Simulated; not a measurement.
**Relaxation: KSbO$_{3}$**

input.yaml:

```yaml
crystal:
  lattice:
    - [2.110195, -4.931763, 0.0]
    - [2.110195, -2.014427, -4.501601]
    - [4.707957, 4.931763, 0.0]
  atoms:
    - { symbol: K, position: [0.712, 0.644, 0.068] }
    - { symbol: K, position: [0.288, 0.356, 0.932] }
    - { symbol: Sb, position: [0.322, 0.839, 0.483] }
    - { symbol: Sb, position: [0.678, 0.161, 0.517] }
    - { symbol: O, position: [0.75, 0.77, 0.66] }
    - { symbol: O, position: [0.14, 0.09, 0.66] }
    - { symbol: O, position: [0.43, 0.48, 0.66] }
    - { symbol: O, position: [0.25, 0.23, 0.34] }
    - { symbol: O, position: [0.86, 0.91, 0.34] }
    - { symbol: O, position: [0.57, 0.52, 0.34] }
  symmetry: { tolerance: 0.0003 }
kpoints:
  mp_grid: { grid: [4, 4, 4], shift: [0, 0, 0] }
magnetization:
  spin_polarized: false
scf:
  occupations: { method: fermi_dirac }
  lower_state_search: "off"
hamiltonian:
  pseudopotentials: { kind: paw }
  xc: pbe
basis:
  ecutwfc: 420
  fft_grid_basis: typed
relax:
  max_steps: 60
output:
  forces: true
  stress: true
  eigenvalues: true
  bader: true
  populations: true
  elf: true
  write_potential: true
  volumetric_format: npy
  dos:
    e_range: [-12, 8]
    de: 0.05
    projected: { site_lists: { K: [K], O: [O], Sb: [Sb] } }
checkpoint:
  read: saved_state
```

Launch command:

```bash
dft run input.yaml --threads 2 --pin off --max-ram 3584MiB --backend cpu --events-out ev --progress --plain --runs-dir out
```

Origin of the cell: a database entry, scaled a little.

The smearing width isn't typed, so it takes its default of 0.1 eV.

The saved state is a converged single point of the same cell.

Steps:

```json
{"step": "1", "ΔF (meV/atom)": "0.0", "max force component (eV/Å)": "2.257", "SCF iterations": "5", "step was": "accepted"}
{"step": "2", "ΔF (meV/atom)": "-171.1", "max force component (eV/Å)": "1.036", "SCF iterations": "6", "step was": "accepted"}
{"step": "3", "ΔF (meV/atom)": "-204.7", "max force component (eV/Å)": "1.146", "SCF iterations": "6", "step was": "accepted"}
{"step": "4", "ΔF (meV/atom)": "-221.7", "max force component (eV/Å)": "0.064", "SCF iterations": "6", "step was": "accepted"}
{"step": "5", "ΔF (meV/atom)": "-221.8", "max force component (eV/Å)": "0.052", "SCF iterations": "5", "step was": "accepted"}
{"step": "6", "ΔF (meV/atom)": "-221.9", "max force component (eV/Å)": "0.025", "SCF iterations": "5", "step was": "accepted"}
{"step": "7", "ΔF (meV/atom)": "-221.9", "max force component (eV/Å)": "0.000", "SCF iterations": "4", "step was": "accepted"}
{"step": "8", "ΔF (meV/atom)": "-221.9", "max force component (eV/Å)": "0.000", "SCF iterations": "2", "step was": "accepted"}
```

Step 1, with forces in eV/Å:

```xyz
10
Lattice="2.110 -4.932 0.000 2.110 -2.014 -4.502 4.708 4.932 0.000" Properties=species:S:1:pos:R:3:forces:R:3 pbc="T T T" step=1
K     3.182   -4.473   -2.899   -0.376   -0.161   -0.104
K     5.747    2.459   -1.603    0.376    0.161    0.104
Sb    4.724   -0.896   -3.777   -1.038   -0.444   -0.288
Sb    4.204   -1.118   -0.725    1.038    0.444    0.288
O     6.315   -1.995   -3.466    1.892   -0.082   -1.373
O     3.593    2.383   -0.405    0.376    2.257    0.486
O     5.028    0.167   -2.161    1.247   -0.671    1.862
O     2.614   -0.019   -1.035   -1.892    0.082    1.373
O     5.336   -4.398   -4.096   -0.376   -2.257   -0.486
O     3.901   -2.182   -2.341   -1.247    0.671   -1.862
```

Step 2, with forces in eV/Å:

```xyz
10
Lattice="2.110 -4.932 0.000 2.110 -2.014 -4.502 4.708 4.932 0.000" Properties=species:S:1:pos:R:3:forces:R:3 pbc="T T T" step=2
K     3.139   -4.491   -2.911   -0.053   -0.023   -0.015
K     5.789    2.477   -1.591    0.053    0.023    0.015
Sb    4.778   -0.873   -3.762   -0.903   -0.386   -0.250
Sb    4.150   -1.142   -0.740    0.903    0.386    0.250
O     6.460   -1.937   -3.582    0.464   -0.202   -1.021
O     3.634    2.545   -0.305   -0.413    1.036    0.233
O     5.170    0.088   -2.054    0.175   -0.737    0.850
O     2.468   -0.077   -0.919   -0.464    0.202    1.021
O     5.295   -4.560   -4.196    0.413   -1.036   -0.233
O     3.759   -2.103   -2.448   -0.175    0.737   -0.850
```

Step 3, with forces in eV/Å:

```xyz
10
Lattice="2.110 -4.932 0.000 2.110 -2.014 -4.502 4.708 4.932 0.000" Properties=species:S:1:pos:R:3:forces:R:3 pbc="T T T" step=3
K     3.242   -4.447   -2.882   -0.012   -0.005   -0.003
K     5.686    2.433   -1.619    0.012    0.005    0.003
Sb    4.777   -0.873   -3.762   -0.140   -0.060   -0.039
Sb    4.152   -1.141   -0.739    0.140    0.060    0.039
O     6.505   -1.862   -3.762    0.975    0.121    0.661
O     3.567    2.670   -0.163    1.146    0.254   -0.159
O     5.255   -0.084   -1.998    0.761    0.857    0.297
O     2.424   -0.152   -0.739   -0.975   -0.121   -0.661
O     5.361   -4.684   -4.338   -1.146   -0.254    0.159
O     3.674   -1.930   -2.504   -0.761   -0.857   -0.297
```

Step 4, with forces in eV/Å:

```xyz
10
Lattice="2.110 -4.932 0.000 2.110 -2.014 -4.502 4.708 4.932 0.000" Properties=species:S:1:pos:R:3:forces:R:3 pbc="T T T" step=4
K     3.212   -4.460   -2.890   -0.022   -0.010   -0.006
K     5.716    2.446   -1.611    0.022    0.010    0.006
Sb    4.775   -0.874   -3.763   -0.064   -0.028   -0.018
Sb    4.154   -1.140   -0.739    0.064    0.028    0.018
O     6.541   -1.863   -3.733    0.029    0.003    0.033
O     3.612    2.678   -0.175    0.042    0.000   -0.011
O     5.280   -0.047   -1.986    0.022    0.037    0.004
O     2.387   -0.152   -0.768   -0.029   -0.003   -0.033
O     5.316   -4.693   -4.326   -0.042    0.000    0.011
O     3.648   -1.968   -2.516   -0.022   -0.037   -0.004
```

Step 5, with forces in eV/Å:

```xyz
10
Lattice="2.110 -4.932 0.000 2.110 -2.014 -4.502 4.708 4.932 0.000" Properties=species:S:1:pos:R:3:forces:R:3 pbc="T T T" step=5
K     3.202   -4.464   -2.893    0.004    0.002    0.001
K     5.726    2.450   -1.608   -0.004   -0.002   -0.001
Sb    4.771   -0.876   -3.764   -0.052   -0.022   -0.015
Sb    4.157   -1.139   -0.738    0.052    0.022    0.015
O     6.541   -1.863   -3.728    0.007   -0.019   -0.007
O     3.615    2.675   -0.177   -0.006    0.015   -0.014
O     5.279   -0.042   -1.988   -0.009    0.001    0.019
O     2.387   -0.152   -0.773   -0.007    0.019    0.007
O     5.314   -4.689   -4.324    0.006   -0.015    0.014
O     3.649   -1.972   -2.514    0.009   -0.001   -0.019
```

Step 6, with forces in eV/Å:

```xyz
10
Lattice="2.110 -4.932 0.000 2.110 -2.014 -4.502 4.708 4.932 0.000" Properties=species:S:1:pos:R:3:forces:R:3 pbc="T T T" step=6
K     3.202   -4.465   -2.893    0.002    0.001    0.001
K     5.726    2.450   -1.608   -0.002   -0.001   -0.001
Sb    4.770   -0.877   -3.764   -0.025   -0.011   -0.007
Sb    4.159   -1.138   -0.737    0.025    0.011    0.007
O     6.541   -1.863   -3.728   -0.001   -0.010   -0.006
O     3.615    2.674   -0.178   -0.008    0.006   -0.006
O     5.279   -0.042   -1.988   -0.008   -0.003    0.008
O     2.388   -0.151   -0.774    0.001    0.010    0.006
O     5.313   -4.689   -4.324    0.008   -0.006    0.006
O     3.649   -1.973   -2.514    0.008    0.003   -0.008
```

Step 8, with forces in eV/Å:

```xyz
10
Lattice="2.110 -4.932 0.000 2.110 -2.014 -4.502 4.708 4.932 0.000" Properties=species:S:1:pos:R:3:forces:R:3 pbc="T T T" step=8
K     3.202   -4.465   -2.893    0.000    0.000    0.000
K     5.726    2.450   -1.608    0.000    0.000    0.000
Sb    4.768   -0.877   -3.765    0.000    0.000    0.000
Sb    4.160   -1.137   -0.737    0.000    0.000    0.000
O     6.540   -1.863   -3.727    0.000    0.000    0.000
O     3.615    2.674   -0.178    0.000    0.000    0.000
O     5.278   -0.041   -1.988    0.000    0.000    0.000
O     2.388   -0.151   -0.774    0.000    0.000    0.000
O     5.314   -4.688   -4.323    0.000    0.000    0.000
O     3.650   -1.973   -2.514    0.000    0.000    0.000
```

* Free energy lowered by: 221.9 meV/atom
* Final pressure: 5.07 GPa
* Relaxation steps listed: 8

Caveats: no spin-orbit coupling, though heavy elements are present; the SCF threshold is looser than advised for a stress; the database entry stands far from equilibrium and may be faulty; the relaxation held the start's symmetry, so the end may be a saddle point.

Time: 77 s on 2 threads of Arm Neoverse V1, with other jobs on the host, peak memory 0.48 GiB, from a saved density.
